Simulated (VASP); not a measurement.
# MgSe (P6_3mc) in VASP: notebook

One crystal, MgSe, is run at these levels: HSE06; tasks: single point.

All numbers are computed with VASP 6.6.1; they aren't measurements. Logs are shortened: lines on timing, memory, paths and dates and some standing lists are left out, and cuts for length are marked.

## Step 1: The structure

It takes space group P6_3mc (No. 186, hexagonal). The conventional cell has a = 4.221 Å, b = 4.221 Å, c = 6.817 Å, α = 90.00°, β = 90.00°, γ = 120.00°. Se (site symmetry 3m) has 4 Mg at 2.57 to 2.58 Å as nearest neighbours. Mg (site symmetry 3m) has 4 Se at 2.57 to 2.58 Å as nearest neighbours.

The cell comes from a database or a generator and needn't be the stable form of this composition.

## Step 2: Single point, HSE06, non-collinear spin, zero start, spin-orbit coupling

POSCAR

```
MgSe
1.0
    4.2214672133      0.0000000000      0.0000000000
   -2.1107336067      3.6558978480      0.0000000000
    0.0000000000      0.0000000000      6.8167178300
Se Mg
2 2
Direct
    0.3333333333      0.6666666667      0.3766877600
    0.6666666667      0.3333333333      0.8766877600
    0.3333333333      0.6666666667      0.9983122400
    0.6666666667      0.3333333333      0.4983122400
```

INCAR.step1

```
SYSTEM = MgSe
ALGO = Normal
EDIFF = 1E-5
ENCUT = 520
GGA = PE
GGA_COMPAT = .FALSE.
ISIF = 2
ISMEAR = 0
LASPH = .TRUE.
LCHARG = .FALSE.
LNONCOLLINEAR = .TRUE.
LORBIT = 11
LREAL = .FALSE.
LSORBIT = .TRUE.
LWAVE = .TRUE.
MAGMOM = 0 0 0 0 0 0 0 0 0 0 0 0
NBANDS = 30
NELM = 100
PREC = Accurate
SIGMA = 0.02
```

INCAR.step2

```
SYSTEM = MgSe
ALGO = Normal
EDIFF = 1E-6
ENCUT = 520
GGA = PE
GGA_COMPAT = .FALSE.
HFSCREEN = 0.2
ISIF = 2
ISMEAR = 0
ISTART = 1
LASPH = .TRUE.
LCHARG = .FALSE.
LHFCALC = .TRUE.
LNONCOLLINEAR = .TRUE.
LORBIT = 11
LREAL = .FALSE.
LSORBIT = .TRUE.
LWAVE = .FALSE.
MAGMOM = 0 0 0 0 0 0 0 0 0 0 0 0
NBANDS = 30
NELM = 100
PREC = Accurate
PRECFOCK = Fast
SIGMA = 0.02
```

KPOINTS

```
k-points
0
G
  4 4 2
  0 0 0
```

Potentials or basis: VASP PAW PBE potentials, release 64 (Se, Mg).

The run is started by

```bash
$ cat potpaw_PBE.64/Se/POTCAR potpaw_PBE.64/Mg/POTCAR > POTCAR
$ cp INCAR.step1 INCAR
$ mpirun -np 1 vasp_ncl > vasp.out
$ cp INCAR.step2 INCAR
$ mpirun -np 1 vasp_ncl > vasp.out
```

OUTCAR:

```text
SYSTEM = MgSe
   EDIFF = 1E-6
   ENCUT = 520
   GGA = PE
   HFSCREEN = 0.2
   ISIF = 2
   ISMEAR = 0
   ISTART = 1
   LASPH = .TRUE.
   LHFCALC = .TRUE.
   LNONCOLLINEAR = .TRUE.
   LORBIT = 11
   LREAL = .FALSE.
   LSORBIT = .TRUE.
   NELM = 100
   PREC = Accurate
   PRECFOCK = Fast

 ion  position               nearest neighbor table
   1  0.333  0.667  0.377-   4 2.57   4 2.57   4 2.57   3 2.58
   2  0.667  0.333  0.877-   3 2.57   3 2.57   3 2.57   4 2.58
   3  0.333  0.667  0.998-   2 2.57   2 2.57   2 2.57   1 2.58
   4  0.667  0.333  0.498-   1 2.57   1 2.57   1 2.57   2 2.58

  LATTYP: Found a hexagonal cell.
 ALAT       =     4.2214672133
 C/A-ratio  =     1.6147745524

  Lattice vectors:

 A1 = (   4.2214672133,   0.0000000000,   0.0000000000)
 A2 = (  -2.1107336067,   3.6558978480,   0.0000000000)
 A3 = (   0.0000000000,   0.0000000000,   6.8167178300)

Analysis of symmetry for initial positions (statically):
=====================================================================
 Subroutine PRICEL returns:
 Original cell was already a primitive cell.

 Routine SETGRP: Setting up the symmetry group for a
 hexagonal supercell.

 Subroutine GETGRP returns: Found 12 space group operations
 (whereof  6 operations were pure point group operations)
 out of a pool of 24 trial point group operations.

The static configuration has the point symmetry C_3v.
 The point group associated with its full space group is C_6v.

Analysis of symmetry for dynamics (positions and initial velocities):
=====================================================================
 Subroutine PRICEL returns:
 Original cell was already a primitive cell.

 Routine SETGRP: Setting up the symmetry group for a
 hexagonal supercell.

 Subroutine GETGRP returns: Found 12 space group operations
 (whereof  6 operations were pure point group operations)
 out of a pool of 24 trial point group operations.

The dynamic configuration has the point symmetry C_3v.
 The point group associated with its full space group is C_6v.

Analysis of structural, dynamic, and magnetic symmetry:
=====================================================================
 Subroutine PRICEL returns:
 Original cell was already a primitive cell.

 Routine SETGRP: Setting up the symmetry group for a
 hexagonal supercell.

 Subroutine GETGRP returns: Found 12 space group operations
 (whereof  6 operations were pure point group operations)
 out of a pool of 24 trial point group operations.

The overall configuration has the point symmetry C_3v.
 The point group associated with its full space group is C_6v.

 Subroutine INISYM returns: Found 12 space group operations
 (whereof  6 operations are pure point group operations),
 and found     1 'primitive' translations

----------------------------------------------------------------------------------------

                                     Primitive cell

  volume of cell :     105.2041

  direct lattice vectors                    reciprocal lattice vectors
     4.221467213  0.000000000  0.000000000     0.236884464  0.136765309  0.000000000
    -2.110733607  3.655897848  0.000000000     0.000000000  0.273530619  0.000000000
     0.000000000  0.000000000  6.816717830     0.000000000  0.000000000  0.146698165

  length of vectors
     4.221467213  4.221467213  6.816717830     0.273530619  0.273530619  0.146698165

  position of ions in fractional coordinates (direct lattice)
     0.333333333  0.666666667  0.376687760
     0.666666667  0.333333333  0.876687760
     0.333333333  0.666666667  0.998312240
     0.666666667  0.333333333  0.498312240

  ion indices of the primitive-cell ions
   primitive index   ion index
[... 82 lines left out ...]
  Thomas-Fermi vector in A             =   1.993299
   LORBIT       =     11    0 simple, 1 ext, 2 COOP (PROOUT), +10 PAW based schemes
   GGA     = PE    functional components
   LHFCALC =     T    Hartree Fock is set to
   PRECFOCK=fast      Normal, Fast or Accurate (Low or Medium for compatibility)
   ENCUT4O =  -1.0   cutoff for four orbital integrals eV
   NKREDX  =     1    reduce k-point grid by
   NKREDY  =     1    reduce k-point grid by
   NKREDZ  =     1    reduce k-point grid by
   AEXX    =    0.2500 exact exchange contribution
   HFSCREEN=    0.2000 screening length (either q_TF or 0.3 A-1)
   HFSCREENC=   0.2000 screening length for correlation (either q_TF or 0.3 A-1)
   ENCUTFOCK=  -1.0 apply spherical cutoff to Coloumb kernel
   IVDW    =     0    specifies the selected vdW correction
   LEPSILON=     F    determine dielectric tensor
   LRPA    =     F    only Hartree local field effects (RPA)
 Gauss-broadening in eV      SIGMA  =   0.02
  energy-cutoff  :      520.00
  volume of cell :      105.20
 maximum number of plane-waves:      5700
 NGX is ok and might be reduce to    32
  NGX = 18; NGY = 18; NGZ = 30

 number of electron      16.0000000 magnetization       0.0000000      0.0000000     -0.0000000

 number of electron      16.0000000 magnetization      -0.0000000     -0.0000000      0.0000000

 Free energy of the ion-electron system (eV)
  ---------------------------------------------------
  ext. energy  EPLUGINS =         0.00000000
  ---------------------------------------------------
  free energy    TOTEN  =       -17.66329788 eV

  energy without entropy =      -17.66329788  energy(sigma->0) =      -17.66329788

 E-fermi :   0.2584     XC(G=0):  -6.8352

 val. band max:        0.1735454664   @ k =   0.0000   0.0000   0.0000
 cond. band min:       3.7067828656   @ k =   0.0000   0.0000   0.0000
 fundamental gap:      3.5332373992
 Fermi energy:         0.2584475908

 k-point     1 :       0.0000    0.0000    0.0000
  band No.  band energies     occupation
      1     -12.6985      1.00000
      2     -12.6985      1.00000
      3     -12.0414      1.00000
      4     -12.0414      1.00000
      5      -3.4762      1.00000
      6      -3.4762      1.00000
[... 237 lines left out ...]
     27       8.5688      0.00000
     28       8.5688      0.00000
 [bands above 28 left out]

------------------------ aborting loop because EDIFF is reached ----------------------------------------

  FORCE on cell =-STRESS in cart. coord.  units (eV):
  Direction    XX          YY          ZZ          XY          YZ          ZX
  --------------------------------------------------------------------------------------
  -------------------------------------------------------------------------------------
  Total        0.0203977      0.0203977     -0.0959694     -0.0000000      0.0000000      0.0000000
  in kB        0.3106405      0.3106405     -1.4615396     -0.0000000      0.0000000      0.0000000
  external PRESSURE =      -0.2800862 kB  Pullay stress =       0.0000000 kB

 VOLUME and BASIS-vectors are now :
 -----------------------------------------------------------------------------
  energy-cutoff  :      520.00
  volume of cell :      105.20
      direct lattice vectors                 reciprocal lattice vectors
     4.221467213  0.000000000  0.000000000     0.236884464  0.136765309  0.000000000
    -2.110733607  3.655897848  0.000000000     0.000000000  0.273530619  0.000000000
     0.000000000  0.000000000  6.816717830     0.000000000  0.000000000  0.146698165

 POSITION                                       TOTAL-FORCE (eV/Angst)
 -----------------------------------------------------------------------------------
     -0.00000      2.43727      2.56777         0.000000     -0.000000      0.010100
      2.11073      1.21863      5.97613        -0.000000      0.000000      0.010100
     -0.00000      2.43727      6.80521        -0.000000      0.000000     -0.010100
      2.11073      1.21863      3.39685        -0.000000      0.000000     -0.010100
 -----------------------------------------------------------------------------------
    total drift:                               -0.000001     -0.000002     -0.000246

  FREE ENERGIE OF THE ION-ELECTRON SYSTEM (eV)
  ---------------------------------------------------
  free  energy   TOTEN  =       -17.6632978763 eV

  energy  without entropy=      -17.6632978762  energy(sigma->0) =      -17.66329788

 Spin-Orbit-Coupling matrix elements

 Ion:    1  E_soc:     -0.0337300
 l=   1
     0.0000000    -0.0056226    -0.0056124
    -0.0056226     0.0000000    -0.0056226
    -0.0056124    -0.0056226     0.0000000
 l=   2
     0.0000000    -0.0000003     0.0000000    -0.0000003    -0.0000024
    -0.0000003     0.0000000    -0.0000019     0.0000001    -0.0000003
     0.0000000    -0.0000019     0.0000000    -0.0000019     0.0000000
    -0.0000003     0.0000001    -0.0000019     0.0000000    -0.0000003
    -0.0000024    -0.0000003     0.0000000    -0.0000003     0.0000000
 l=   3
     0.0000000     0.0000000     0.0000000     0.0000000     0.0000000     0.0000000     0.0000000
     0.0000000     0.0000000     0.0000000     0.0000000     0.0000000     0.0000000     0.0000000
     0.0000000     0.0000000     0.0000000     0.0000000     0.0000000     0.0000000     0.0000000
     0.0000000     0.0000000     0.0000000     0.0000000     0.0000000     0.0000000     0.0000000
[... 49 lines left out ...]
 l=   2
     0.0000000    -0.0000000     0.0000000    -0.0000000    -0.0000001
    -0.0000000     0.0000000    -0.0000001     0.0000000    -0.0000000
     0.0000000    -0.0000001     0.0000000    -0.0000001     0.0000000
    -0.0000000     0.0000000    -0.0000001     0.0000000    -0.0000000
    -0.0000001    -0.0000000     0.0000000    -0.0000000     0.0000000
 l=   3
     0.0000000     0.0000000     0.0000000     0.0000000     0.0000000     0.0000000     0.0000000
     0.0000000     0.0000000     0.0000000     0.0000000     0.0000000     0.0000000     0.0000000
     0.0000000     0.0000000     0.0000000     0.0000000     0.0000000     0.0000000     0.0000000
     0.0000000     0.0000000     0.0000000     0.0000000     0.0000000     0.0000000     0.0000000
     0.0000000     0.0000000     0.0000000     0.0000000     0.0000000     0.0000000     0.0000000
     0.0000000     0.0000000     0.0000000     0.0000000     0.0000000     0.0000000     0.0000000
     0.0000000     0.0000000     0.0000000     0.0000000     0.0000000     0.0000000     0.0000000

 total charge

# of ion       s       p       d       tot
------------------------------------------
    1        1.436   2.563   0.008   4.008
    2        1.436   2.563   0.008   4.008
    3        0.163   0.137   0.032   0.331
    4        0.163   0.137   0.032   0.331
--------------------------------------------------
tot          3.198   5.400   0.080   8.679

 magnetization (x)

# of ion       s       p       d       tot
------------------------------------------
    1        0.000   0.000   0.000   0.000
    2       -0.000  -0.000  -0.000  -0.000
    3        0.000   0.000   0.000   0.000
    4        0.000  -0.000  -0.000  -0.000
--------------------------------------------------
tot          0.000  -0.000   0.000   0.000

 magnetization (y)

# of ion       s       p       d       tot
------------------------------------------
    1        0.000   0.000  -0.000  -0.000
    2        0.000   0.000   0.000   0.000
    3        0.000   0.000  -0.000  -0.000
    4        0.000   0.000   0.000   0.000
--------------------------------------------------
tot          0.000   0.000  -0.000  -0.000

 magnetization (z)

# of ion       s       p       d       tot
------------------------------------------
    1        0.000   0.000   0.000   0.000
    2        0.000  -0.000  -0.000  -0.000
    3        0.000   0.000   0.000   0.000
    4        0.000  -0.000   0.000  -0.000
--------------------------------------------------
tot          0.000  -0.000   0.000  -0.000
```

Run time: 9.4 min. Hardware: 1 thread of Intel Xeon Platinum 8488C (Sapphire Rapids), shared host; peak memory 0.55 GiB.

What came out:

* Free energy: -17.6633 eV
* Pressure: 0.0 GPa
* Largest force: 0.010 eV/Å
* Net moment: 0.00 μB per cell
* Valence electrons inside the program's atomic spheres: Se 4.01; Mg 0.33

Forces in eV/Å, atoms in the order of the input:
```
Se   0.000  0.000  0.010
Se   0.000  0.000  0.010
Mg   0.000  0.000 -0.010
Mg   0.000  0.000 -0.010
```

Moments on the atoms (μB; x, y, z):
```
Se  0.00 0.00 0.00
Se  0.00 0.00 0.00
Mg  0.00 0.00 0.00
Mg  0.00 0.00 0.00
```

Caveat: the k mesh is coarse (spacing up to 0.46 Å⁻¹), so the values aren't converged, least of all with exact exchange; the PAW data sets were made with another functional, which shifts forces and pressure a little.

## Step 3: Single point, HSE06

POSCAR is that of step 2.

INCAR.step1

```
SYSTEM = MgSe
ALGO = Normal
EDIFF = 1E-5
ENCUT = 520
GGA = PE
ISIF = 2
ISMEAR = 0
LASPH = .TRUE.
LCHARG = .FALSE.
LREAL = .FALSE.
LWAVE = .TRUE.
NBANDS = 16
NELM = 100
PREC = Accurate
SIGMA = 0.02
```

INCAR.step2

```
SYSTEM = MgSe
ALGO = Normal
EDIFF = 1E-6
ENCUT = 520
GGA = PE
HFSCREEN = 0.2
ISIF = 2
ISMEAR = 0
ISTART = 1
LASPH = .TRUE.
LCHARG = .FALSE.
LHFCALC = .TRUE.
LREAL = .FALSE.
LWAVE = .FALSE.
NBANDS = 16
NELM = 100
PREC = Accurate
PRECFOCK = Fast
SIGMA = 0.02
```

KPOINTS is that of step 2.

Potentials or basis: VASP PAW PBE potentials, release 64 (Se, Mg).

The run is started by

```bash
$ cat potpaw_PBE.64/Se/POTCAR potpaw_PBE.64/Mg/POTCAR > POTCAR
$ cp INCAR.step1 INCAR
$ mpirun -np 1 vasp_std > vasp.out
$ cp INCAR.step2 INCAR
$ mpirun -np 1 vasp_std > vasp.out
```

OUTCAR:

```text
SYSTEM = MgSe
   EDIFF = 1E-6
   ENCUT = 520
   GGA = PE
   HFSCREEN = 0.2
   ISIF = 2
   ISMEAR = 0
   ISTART = 1
   LASPH = .TRUE.
   LHFCALC = .TRUE.
   LREAL = .FALSE.
   NELM = 100
   PREC = Accurate
   PRECFOCK = Fast

 ion  position               nearest neighbor table
   1  0.333  0.667  0.377-   4 2.57   4 2.57   4 2.57   3 2.58
   2  0.667  0.333  0.877-   3 2.57   3 2.57   3 2.57   4 2.58
   3  0.333  0.667  0.998-   2 2.57   2 2.57   2 2.57   1 2.58
[... 346 lines left out ...]
  FORCE on cell =-STRESS in cart. coord.  units (eV):
  Direction    XX          YY          ZZ          XY          YZ          ZX
  --------------------------------------------------------------------------------------
  -------------------------------------------------------------------------------------
  Total        0.0145821      0.0145821     -0.1018750     -0.0000000      0.0000000     -0.0000000
  in kB        0.2220739      0.2220739     -1.5514771     -0.0000000      0.0000000     -0.0000000
  external PRESSURE =      -0.3691098 kB  Pullay stress =       0.0000000 kB

 VOLUME and BASIS-vectors are now :
 -----------------------------------------------------------------------------
  energy-cutoff  :      520.00
  volume of cell :      105.20
      direct lattice vectors                 reciprocal lattice vectors
     4.221467213  0.000000000  0.000000000     0.236884464  0.136765309  0.000000000
    -2.110733607  3.655897848  0.000000000     0.000000000  0.273530619  0.000000000
     0.000000000  0.000000000  6.816717830     0.000000000  0.000000000  0.146698165

 POSITION                                       TOTAL-FORCE (eV/Angst)
 -----------------------------------------------------------------------------------
     -0.00000      2.43727      2.56777         0.000000     -0.000000      0.010130
      2.11073      1.21863      5.97613        -0.000000     -0.000000      0.010130
     -0.00000      2.43727      6.80521        -0.000000     -0.000000     -0.010130
      2.11073      1.21863      3.39685        -0.000000      0.000000     -0.010130
 -----------------------------------------------------------------------------------
    total drift:                               -0.000000     -0.000000     -0.000213

  FREE ENERGIE OF THE ION-ELECTRON SYSTEM (eV)
  ---------------------------------------------------
  free  energy   TOTEN  =       -17.6296345486 eV

  energy  without entropy=      -17.6296345486  energy(sigma->0) =      -17.62963455
```

OUTCAR.step1:

```text
SYSTEM = MgSe
   EDIFF = 1E-5
   ENCUT = 520
   GGA = PE
   ISIF = 2
   ISMEAR = 0
[... 366 lines left out ...]
     -0.00000      2.43727      2.56777         0.000000      0.000000      0.010858
      2.11073      1.21863      5.97613         0.000000     -0.000000      0.010858
     -0.00000      2.43727      6.80521         0.000000      0.000000     -0.010858
      2.11073      1.21863      3.39685        -0.000000     -0.000000     -0.010858
 -----------------------------------------------------------------------------------
    total drift:                               -0.000000     -0.000000     -0.000239

  FREE ENERGIE OF THE ION-ELECTRON SYSTEM (eV)
  ---------------------------------------------------
  free  energy   TOTEN  =       -15.0303217717 eV

  energy  without entropy=      -15.0303217717  energy(sigma->0) =      -15.03032177
```

Wall time 2 min (1 thread of Intel Xeon Platinum 8488C (Sapphire Rapids), shared host); peak memory 0.33 GiB.

Results:

```yaml
Free_energy: -17.6296 eV
Pressure: 0.0 GPa
Largest_force: 0.010 eV/Å
Band_gap_on_the_k_mesh: 3.65 eV, direct
```

Forces in eV/Å, atoms in the order of the input:
```
Se   0.000  0.000  0.010
Se   0.000  0.000  0.010
Mg   0.000  0.000 -0.010
Mg   0.000  0.000 -0.010
```

Levels at points of the mesh, in eV from the valence-band top:
| k point | band 6 | band 7 | band 8 | band 9 | band 10 | band 11 |
| --- | --- | --- | --- | --- | --- | --- |
| (0.00, 0.00, 0.00) | -0.07 | -0.07 | 0.00 | 3.65 | 4.93 | 7.90 |
| (0.50, 0.00, 0.00) | -1.32 | -1.01 | -0.47 | 5.13 | 5.67 | 6.17 |
| (0.00, 0.00, 0.50) | -0.32 | -0.32 | -0.32 | 5.21 | 5.21 | 8.09 |
| (0.50, 0.00, 0.50) | -0.93 | -0.91 | -0.91 | 5.01 | 5.01 | 6.62 |

Caveat: the k mesh is coarse (spacing up to 0.46 Å⁻¹), so the values aren't converged, least of all with exact exchange; the PAW data sets were made with another functional, which shifts forces and pressure a little.
